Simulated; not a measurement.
The system is PbO (Litharge).

```
Pb O
1.0
     3.99000    0.00000    0.00000
     0.00000    3.99000    0.00000
     0.00000    0.00000    5.01000
Pb O
2 2
Cartesian
  1.9950 0.0000 3.8076
  0.0000 1.9950 1.2024
  1.9950 1.9950 0.0000
  0.0000 0.0000 0.0000
```

Base run:

* Program: an electronic-structure code
* Functional: HSE06 form with a typed share of exact exchange
* Potentials or basis: built-in PAW
* Cutoff: 420 eV (not typed: the program's choice for these potentials)
* k mesh: 4 × 4 × 3
* Occupations: fermi-dirac, width 0.05 eV
* Spin: no spin polarisation

Its results: band gap on the k mesh 2.56 eV, indirect (least direct gap 4.28 eV); pressure -4.5 GPa; largest force 1.230 eV/Å.

Problem. The run is repeated on the same cell with these changes: share of exact exchange from 0.5 to 0.4. What comes out?

Solution. Band gap on the k mesh 2.26 eV, indirect (least direct gap 3.88 eV); pressure -3.1 GPa; largest force 1.005 eV/Å.

Caveats: odd divisions of the mesh miss points on the zone boundary, where band edges often lie, so the gap on the mesh can be too wide; spin-orbit coupling is left out, which as a rule narrows the gap of such compounds by several tenths of an eV; the PAW data sets come from PBE, with cores solved anew for the run's functional, which leaves a small shift of forces and pressure; forces of over 1 eV/Å show positions far from the minimum, so gaps and moduli don't describe the material at rest; the thresholds are loose for stress.

A k mesh can miss the band edges.

Time and hardware: two timed runs behind this (inputs of 4 atoms) took 18 s of wall time each, on 2 threads of Intel Xeon 6975P-C (Granite Rapids). Launch command: `dft run input.yaml --threads 2 --pin off --max-ram 5632MiB --backend cpu --events-out ev --progress --plain --runs-dir out`. The hosts were shared with other jobs. The program was a development build.
